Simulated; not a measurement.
## What a change of settings does: LaTl

First run: DFT, PBE, PAW with the program's default frozen-core files, scalar-relativistic.

Command: `dft run input.yaml --threads 1 --pin off --max-ram 2048MiB --backend cpu --events-out ev --progress --plain --runs-dir out` It took 11 s on 1 thread of Arm Neoverse V2, with other jobs on the host, peak memory 0.36 GiB.

```yaml
crystal:
  lattice:
    - [3.936, 0.0, 0.0]
    - [0.0, 3.936, 0.0]
    - [0.0, 0.0, 3.936]
  atoms:
    - { symbol: La, position: [0.0, 0.0, 0.0] }
    - { symbol: Tl, position: [0.5, 0.5, 0.5] }
kpoints:
  mp_grid: { grid: [11, 11, 11] }
scf:
  occupations: { method: fermi_dirac, width: 0.05 }
hamiltonian:
  xc: pbe
  pseudopotentials: { kind: paw }
output:
  forces: true
  stress: true
relax:
  f_tol: 0.005
  max_steps: 50
  cell: {}
```

The cell is entry 1523872 of the Crystallography Open Database, unrelaxed.

This run: cell and atoms relaxed.

It converges in 20 SCF iterations over all geometries at a pressure of -0.04 GPa, ending at 31.86 Å³/atom, cutoff 420 eV.

The input is then changed:

```diff
   cell: {}
+basis:
+  xc_grid: 1
```

Question: Predict the outcome of the changed run.

Answer: It converges in 21 SCF iterations over all geometries at a pressure of -0.04 GPa, ending at 31.86 Å³/atom, cutoff 420 eV, free energy 0.0 meV/atom against the first run's.
